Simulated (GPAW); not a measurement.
Runs of GPAW 26.7.0 on Cu. Symmetry: Fm-3m, No. 225, cubic system. The conventional cell has a = 3.615 Å, b = 3.615 Å, c = 3.615 Å, α = 90.00°, β = 90.00°, γ = 90.00°. Cu (site symmetry m-3m) is surrounded by 12 Cu at 2.56 Å. 

```tsv
task	level	potentials or basis	cell	k mesh	cutoff (eV)	smearing	optimizer	fmax	max steps	convergence	band path	grid spacing	gap on the mesh (eV)	pressure (GPa)	V0 of scaled cells (Å³/atom)	B0 (GPa)
single point	PBE	GPAW PAW data sets (gpaw-data 1.2.1), pw	as given	13 × 13 × 13	600	gaussian 0.014 eV	-	-	-	-	-	-	none	3.1	-	-
equation of state	PBEint	PAW data sets generated in the run's folder for this functional, pw	as given	13 × 13 × 13	600	fermi-dirac 0.05 eV	-	-	-	-	-	-	-	-	11.65	(b)
relaxation of cell and atoms	PBEsol+D3(BJ)+ATM	PAW data sets generated in the run's folder for this functional, pw	relaxed	13 × 13 × 13	600	fermi-dirac 0.05 eV	BFGS	0.02 eV/Å	60	density=1e-05 forces=0.0001	-	-	none	0.0	-	-
equation of state	revPBE+D3	the program's PAW data sets (release 1.2.1) made for this functional, pw	as given	13 × 13 × 13	600	fermi-dirac 0.05 eV	-	-	-	-	-	-	-	-	11.16	(a)
band structure	PBEsol	PAW data sets generated in the run's folder for this functional, pw	as given	13 × 13 × 13	600	fermi-dirac 0.05 eV	-	-	-	-	GXWKGLUWLK,UX	-	-	-4.7	-	-
band structure	PW91	PAW data sets generated in the run's folder for this functional, pw	as given	13 × 13 × 13	600	fermi-dirac 0.05 eV	-	-	-	-	GXWKGLUWLK,UX	-	-	2.9	-	-
density of states	vdW-DF	GPAW PAW data sets (gpaw-data 1.2.1), lcao:dzp	as given	13 × 13 × 13	-	fermi-dirac 0.05 eV	-	-	-	-	-	0.16 Å	none	-	-	-
qha	WC	PAW data sets generated in the run's folder for this functional, pw	relaxed	8 × 8 × 8	510	fermi-dirac 0.05 eV	-	-	-	density=1e-06 eigenstates=1e-09	-	-	none	0.1	-	-
```

Alike in all rows: no spin polarisation.

Fill in the values left out.

(a) 166; (b) 155.

Caveats: the real-space grid changes only in steps as the cell moves (some runs); pairwise dispersion overbinds metals, which lowers pressure and volume (some runs); the real-space grid adds noise to forces (some runs); the PAW data sets were made with another functional, which shifts forces and pressure a little (some runs); the basis of atomic orbitals isn't converged, which shifts pressures, moduli and gaps (some runs); the cutoff is short for stress and forces, so pressures can be off by a GPa or more (some runs); the density grid can change from cell to cell, which puts small steps into energies and stress (some runs).

A k mesh can miss the band edges.

A gap of «none» marks a metal or a gap under the smearing width.

Not every run made on this cell is shown here.

Cost: 8 timed runs behind this took 11 s to 6.4 min of wall time each (median 25 s), on one thread of various AMD EPYC, Arm Neoverse and Intel Xeon processors. Among them: PBE single point, 11 s; PW91 band structure, 13 s; PBEsol band structure, 20 s; revPBE+D3 equation of state, 29 s; PBEint equation of state, 76 s. This isn't a like-for-like benchmark. The hosts were shared with other jobs, which can slow a run.
